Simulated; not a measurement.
Input and command of a calculation (plane waves; scalar-relativistic PAW potentials unless the input names others):

```yaml
crystal:
  lattice:
    - [0.0, 5.61046015, 5.61046015]
    - [5.61046015, 0.0, 5.61046015]
    - [5.61046015, 5.61046015, 0.0]
  atoms:
    - { symbol: Mg, position: [0.0505232917, -0.0505232917, -0.0505232917] }
    - { symbol: Se, position: [0.25, 0.25, 0.25] }
basis:
  ecutwfc: 420
kpoints:
  mp_grid: { grid: [8, 8, 8] }
hamiltonian:
  xc: lda
scf:
  occupations: { method: gaussian, width: 0.05 }
  max_iter: 80
output:
  forces: true
  eigenvalues: true
  stress: true
```

```bash
dft run input.yaml --threads 1 --pin off --max-ram 1228MiB --backend cpu --events-out ev --progress --plain --runs-dir out
```

Abridged log:
```
Basis set: ecut = 420 eV, 6855 PW (Γ)
Bands: 17, of which v1, the nominal top of the filled ones, is band 13 counted from 1 (12 counted from 0)
Symmetry: 4 space group operations
k-points: 95 of 512 (time reversal used)
SCF iter   1: F=—  HF=-7280.522094 eV  |F-HF|=—  |Δ(HF+E_count)|=         —  Δρ=1.80e-2  dr2=6.22e0  ethr=1.77e-3  ⟨swp⟩=5.3  Hψ=8756  notcnv=0
SCF iter   2: F=—  HF=-7281.080555 eV  |F-HF|=—  |Δ(HF+E_count)|=   5.58e-1  Δρ=2.01e-2  dr2=4.90e0  ethr=1.77e-3  ⟨swp⟩=4.9  Hψ=4443  notcnv=0
SCF iter   3: F=—  HF=-7280.271576 eV  |F-HF|=—  |Δ(HF+E_count)|=   8.09e-1  Δρ=1.25e-2  dr2=1.41e0  ethr=1.77e-3  ⟨swp⟩=3.0  Hψ=3420  notcnv=0
SCF iter   4: F=—  HF=-7280.147524 eV  |F-HF|=—  |Δ(HF+E_count)|=   1.24e-1  Δρ=6.64e-3  dr2=6.79e-1  ethr=1.77e-3  ⟨swp⟩=1.0  Hψ=2335  notcnv=0
SCF iter   5: F=—  HF=-7280.068543 eV  |F-HF|=—  |Δ(HF+E_count)|=   7.90e-2  Δρ=2.42e-3  dr2=1.08e-1  ethr=1.77e-3  ⟨swp⟩=2.9  Hψ=2271  notcnv=0
SCF iter   6: F=—  HF=-7280.079822 eV  |F-HF|=—  |Δ(HF+E_count)|=   1.13e-2  Δρ=3.65e-3  dr2=2.46e-1  ethr=4.14e-4  ⟨swp⟩=2.0  Hψ=2539  notcnv=0  recentre
SCF iter   7: F=—  HF=-7280.064251 eV  |F-HF|=—  |Δ(HF+E_count)|=   1.56e-2  Δρ=1.74e-3  dr2=3.14e-2  ethr=4.14e-4  ⟨swp⟩=3.0  Hψ=2099  notcnv=0
SCF iter   8: F=—  HF=-7280.063307 eV  |F-HF|=—  |Δ(HF+E_count)|=   9.44e-4  Δρ=1.08e-3  dr2=1.88e-2  ethr=1.21e-4  ⟨swp⟩=1.0  Hψ=1655  notcnv=0
SCF iter   9: F=—  HF=-7280.061772 eV  |F-HF|=—  |Δ(HF+E_count)|=   1.53e-3  Δρ=3.33e-4  dr2=1.97e-3  ethr=7.25e-5  ⟨swp⟩=1.0  Hψ=1615  notcnv=0
SCF iter  10: F=—  HF=-7280.061630 eV  |F-HF|=—  |Δ(HF+E_count)|=   1.42e-4  Δρ=1.23e-4  dr2=2.61e-4  ethr=7.58e-6  ⟨swp⟩=1.0  Hψ=1623  notcnv=0
SCF iter  11: F=—  HF=-7280.061612 eV  |F-HF|=—  |Δ(HF+E_count)|=   1.77e-5  Δρ=1.25e-5  dr2=1.66e-6  ethr=1.00e-6  ⟨swp⟩=1.0  Hψ=1623  notcnv=0
SCF iter  12: F=—  HF=-7280.061604 eV  |F-HF|=—  |Δ(HF+E_count)|=   8.24e-6  Δρ=8.90e-6  dr2=8.74e-7  ethr=6.37e-9  ⟨swp⟩=1.3  Hψ=1662  notcnv=0
SCF iter  13: F=-7280.061604 eV  HF=-7280.061604 eV  |F-HF|=2.47e-8  |Δ(HF+E_count)|=   7.66e-8  Δρ=1.54e-6  dr2=3.20e-8  ethr=3.85e-10  ⟨swp⟩=3.0  Hψ=5236  notcnv=0
SCF 1 converged in 13 iterations: F = -7280.061604 eV  dr2 = 3.20e-8
SCF converged after 13 iterations
Free energy (F): -7280.061604 eV
Harris-Foulkes:  -7280.061604 eV  (|F-HF|=2.47e-8)
Internal energy: -7280.051009 eV  (E = F + TS)
E sigma→0 (E₀):  -7280.056306 eV
Entropy (-TS):   -0.010595 eV (-5.297 meV/atom)
Fermi energy:    -3.733453 eV
--- Forces (eV/Å), atoms counted from 1 ---
  atom   1  Mg    -0.16979905     0.00000000     0.00000000
  atom   2  Se     0.16979610     0.00000000     0.00000000
--- Stress (GPa, compression-positive) ---
       -0.735883       0.000000       0.000000
        0.000000      -0.877881       0.427369
        0.000000       0.427369      -0.877881
  P = ⅓ Tr σ = -0.8305 GPa (-8.305 kbar)
```

**Question.** The run was meant for a cell not far from equilibrium. Find the fault.

**Answer.** The fault is a lattice typed in bohr (lattice vectors times 1.890). Setting it back cures it. The run converged all the same, with an energy at zero smearing 3.5 eV/atom above the reference's, pressure -0.83 GPa, largest force 0.170 eV/Å, no gap on the mesh, so convergence alone doesn't show that an input is right. A reference run of the cell with lattice vectors 0.0000 2.9689 2.9689; 2.9689 0.0000 2.9689; 2.9689 2.9689 0.0000 Å and the atoms in their places converged with pressure -0.04 GPa, largest force 1.365 eV/Å, gap on the mesh 2.06 eV.

Cost: 3 timed runs behind this (inputs of 2 atoms) took 1.2 to 20 s of wall time each, on one thread (processor not recorded). The program was a development build.
